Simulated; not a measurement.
Sr2NCl: ab initio molecular dynamics

Theory: DFT PBE, scalar-relativistic, plane waves, PAW. The runs took a 420 eV cutoff, a shifted (0.5, 0.5, 0.5 steps) 2×2×2 mesh and Fermi–Dirac smearing (0.16 eV). The mesh is coarse. No spin polarisation.

16 atoms, starting at 1.06 times the perfect crystal's volume (space group R-3m, the cell as given, not relaxed at this level); Nosé–Hoover thermostat at 1800 K, fixed cell; 37 steps of 2 fs. The run is short and not equilibrated.

First frame:

```yaml
crystal:
  lattice:
    - [-7.92973, 0.00000, 0.00000]
    - [-3.96486, -6.86735, 0.00000]
    - [-3.96486, -2.28912, 7.10252]
  atoms:
    - { symbol: Sr, position: [0.26920, 0.26920, 0.69240] }
    - { symbol: Sr, position: [0.76920, 0.26920, 0.69240] }
    - { symbol: Sr, position: [0.26920, 0.76920, 0.69240] }
    - { symbol: Sr, position: [0.76920, 0.76920, 0.69240] }
    - { symbol: Sr, position: [0.73080, 0.73080, 0.30760] }
    - { symbol: Sr, position: [0.23080, 0.73080, 0.30760] }
    - { symbol: Sr, position: [0.73080, 0.23080, 0.30760] }
    - { symbol: Sr, position: [0.23080, 0.23080, 0.30760] }
    - { symbol: N, position: [0.00000, 0.00000, 0.50000] }
    - { symbol: N, position: [0.50000, 0.00000, 0.50000] }
    - { symbol: N, position: [0.00000, 0.50000, 0.50000] }
    - { symbol: N, position: [0.50000, 0.50000, 0.50000] }
    - { symbol: Cl, position: [0.50000, 0.50000, 0.00000] }
    - { symbol: Cl, position: [0.00000, 0.50000, 0.00000] }
    - { symbol: Cl, position: [0.50000, 0.00000, 0.00000] }
    - { symbol: Cl, position: [0.00000, 0.00000, 0.00000] }
```

| Property | Result |
| --- | --- |
| Mean temperature over the second half | 589 K |
| Mean pressure over the second half (kinetic part included) | 1.8 GPa |
| Mean potential energy above the perfect crystal (as given, at volume ratio 1; besides heat the difference comes from the volume, 6 % larger, and the crystal's own forces of up to 0.07 eV/Å and pressure of 1.4 GPa; its own run had another smearing, without effect beside its gap) | 156 meV/atom |
| Drift of the conserved energy over the run | 0.099 meV/atom |
| Mean-square drift of Cl from first to last step (mean shift of all atoms removed) | 0.14 Å² |
| Mean-square drift of N from first to last step (mean shift of all atoms removed) | 0.05 Å² |
| Mean-square drift of Sr from first to last step (mean shift of all atoms removed) | 0.11 Å² |

Pair distribution functions g(r), second half of the run, up to half the cell's height:

```
r (Å) Cl-Sr N-Sr
 2.15    0.0   0.0
 2.25    0.0   1.4
 2.35    0.0   3.3
 2.45    0.0   3.9
 2.55    0.0   5.5
 2.65    1.1   6.9
 2.75    2.4   4.9
 2.85    2.1   3.4
 2.95    3.4   0.7
 3.05    1.7   1.7
 3.15    3.3   1.2
```

Along the run (potential energy from its first value; pressure with the kinetic part):

```tsv
t (fs)	T (K)	ΔE_pot (meV/atom)	P (GPa)
0.0	1800	0.0	-0.6
2.0	1792	1.0	-0.6
4.0	1772	3.4	-0.6
6.0	1740	7.3	-0.6
8.0	1696	12.6	-0.5
10.0	1642	19.2	-0.4
12.0	1578	27.0	-0.3
14.0	1506	35.7	-0.2
16.0	1428	45.3	-0.1
18.0	1344	55.6	0.0
20.0	1256	66.3	0.2
22.0	1167	77.3	0.3
24.0	1078	88.3	0.5
26.0	992	99.0	0.7
28.0	909	109.3	0.8
30.0	832	118.9	1.0
32.0	762	127.6	1.1
34.0	700	135.4	1.2
36.0	649	142.0	1.3
38.0	606	147.4	1.4
40.0	574	151.7	1.5
42.0	551	154.9	1.6
44.0	536	157.1	1.6
46.0	528	158.4	1.7
48.0	526	159.1	1.7
50.0	529	159.3	1.7
52.0	535	159.2	1.8
54.0	543	158.8	1.8
56.0	552	158.3	1.8
58.0	563	157.7	1.8
60.0	574	157.0	1.9
62.0	588	156.2	1.9
64.0	604	155.2	1.9
66.0	623	153.8	2.0
68.0	646	152.1	2.0
70.0	673	149.9	2.0
72.0	704	147.3	2.0
74.0	738	144.5	2.0
```

Cost: 1 run of about 11 core-minutes (earlier runs that led there not counted), on Arm Neoverse N1 (shared hosts).